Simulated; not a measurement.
Notes on ScCuO$_{2}$

```
Cu Sc O
1.0
     3.25652    0.00000    0.00000
    -1.62826    2.82023    0.00000
     0.00000    0.00000   11.49650
Cu Sc O
2 2 4
Cartesian
  -0.0002 1.8802 2.8741
  1.6281 0.9400 8.6224
  0.0000 0.0000 0.0000
  0.0000 0.0000 5.7483
  -0.0002 1.8802 1.0328
  1.6281 0.9400 6.7811
  -0.0002 1.8802 4.7154
  1.6283 0.9403 10.4637
```

Single point with r2SCAN, with U_eff = 1.98 eV on Cu d, U_eff = 3.51 eV on O p (all-electron-ortho-atomic projectors), collinear spin. Cutoff 500 eV, PAW datasets, 8×8×2 Γ-centred k mesh, fermi-dirac filling (width 0.1 eV).

The state carries no moments; the state need not be the lowest.

Problem. Metal or insulator? Give the gap.

Solution. The gap is 2.81 eV, indirect or between spins (the least direct gap found is 2.84 eV). A semilocal functional usually gives too small a gap.

Problem. Which element gives electrons and which takes them?

Solution. Bader charges in e: Sc +2.20, Cu +0.61, O -1.40. In the mean Sc gives up most and O takes most.

Problem. Which orbitals make up the band edges?

Solution. Within 0.7 eV of the edges, the states project mainly on Cu d (72 %) and Cu s (13 %) below the gap and on Sc d (65 %) above it.

Problem. What do density and ELF say about some of the short contacts?

Solution. Cu–O at 1.84 Å: least valence density 0.81 e/Å³ and ELF 0.22 there. Sc–O at 2.15 Å: least valence density 0.45 e/Å³ and ELF 0.14 there. These are pseudo-fields; inside the PAW spheres they differ from the all-electron ones.

Origin: a database entry at a rescaled volume. Caveats: the input typed no starting moments.

Time and hardware: the run behind this (8 atoms in its input) took 3.2 min (wall time) on one thread (processor not recorded). The program was a development build.
